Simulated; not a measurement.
Geometry optimisation: input, command and trajectory.

```yaml
crystal:
  lattice:
    - [-2.3845, 2.3845, 7.3685]
    - [2.3845, -2.3845, 7.3685]
    - [2.3845, 2.3845, -7.3685]
  atoms:
    - { symbol: Ba, position: [0.0, 0.0, 0.0] }
    - { symbol: Ba, position: [0.75, 0.25, 0.5] }
    - { symbol: Ge, position: [0.41678, 0.41678, 0.0] }
    - { symbol: Ge, position: [0.16678, 0.66678, 0.5] }
    - { symbol: Ge, position: [0.33322, 0.83322, 0.5] }
    - { symbol: Ge, position: [0.58322, 0.58322, 0.0] }
basis:
  ecutwfc: 500
kpoints:
  mp_grid: { grid: [10, 10, 10] }
hamiltonian:
  xc: r2scan
scf:
  occupations: { method: gaussian, width: 0.1 }
output:
  forces: true
  stress: true
  eigenvalues: true
relax:
  adjacent_minimum: "off"
  f_tol: 0.005
  max_steps: 80
  cell: { stress_tol: 0.05 }
```

```bash
dft run input.yaml --threads 1 --pin off --max-ram 2560MiB --backend cpu --events-out ev --progress --plain --runs-dir out
```

Computed with DFT r2SCAN, scalar-relativistic, plane waves, PAW.

Of 4 frames 3 are shown, positions in Å and forces in eV/Å; the SCF threshold varies from step to step. Steps run on the plane waves of an earlier cell, with a Pulay correction in the pressure. The basis is chosen afresh for the last frame, the zero of the energies, and at times for earlier ones too; energy and pressure can step there, also at an unchanged geometry. Where two frames share a geometry here, they differ by under 2 meV/atom and 0.3 GPa.

```xyz
6
Lattice="-2.3845 2.3845 7.3685 2.3845 -2.3845 7.3685 2.3845 2.3845 -7.3685" Properties=species:S:1:pos:R:3:forces:R:3 pbc="T T T" step=1 free_energy_over_end_meV_per_atom=0.61 pressure_GPa=0.38
Ba    0.0000    0.0000    0.0000    0.0000    0.0000    0.0000
Ba    0.0000    2.3845    3.6843    0.0000    0.0000    0.0000
Ge    0.0000    0.0000    6.1421    0.0000    0.0000    0.0576
Ge    2.3845    0.0000    2.4578    0.0000    0.0000    0.0576
Ge    2.3845    0.0000    4.9107    0.0000    0.0000   -0.0576
Ge    0.0000    0.0000    8.5949    0.0000    0.0000   -0.0576
6
Lattice="-2.3977 2.3977 7.3629 2.3977 -2.3977 7.3629 2.3977 2.3977 -7.3629" Properties=species:S:1:pos:R:3:forces:R:3 pbc="T T T" step=2 free_energy_over_end_meV_per_atom=0.07 pressure_GPa=-0.03
Ba    0.0000    0.0000    0.0000    0.0000    0.0000    0.0000
Ba    0.0000    2.3977    3.6814    0.0000    0.0000    0.0000
Ge    0.0000    0.0000    6.1388    0.0000    0.0000    0.0231
Ge    2.3977    0.0000    2.4574    0.0000    0.0000    0.0231
Ge    2.3977    0.0000    4.9054    0.0000    0.0000   -0.0231
Ge    0.0000    0.0000    8.5869    0.0000    0.0000   -0.0231
6
Lattice="-2.3980 2.3980 7.3592 2.3980 -2.3980 7.3592 2.3980 2.3980 -7.3592" Properties=species:S:1:pos:R:3:forces:R:3 pbc="T T T" step=4 free_energy_over_end_meV_per_atom=0.00 pressure_GPa=-0.01
Ba    0.0000    0.0000    0.0000    0.0000    0.0000    0.0000
Ba    0.0000    2.3980    3.6796    0.0000    0.0000    0.0000
Ge    0.0000    0.0000    6.1370    0.0000    0.0000    0.0035
Ge    2.3980    0.0000    2.4574    0.0000    0.0000    0.0035
Ge    2.3980    0.0000    4.9018    0.0000    0.0000   -0.0035
Ge    0.0000    0.0000    8.5814    0.0000    0.0000   -0.0035
```

The run took 7.7 min on 1 thread of Arm Neoverse V1, on a shared host, peak memory 1.2 GiB.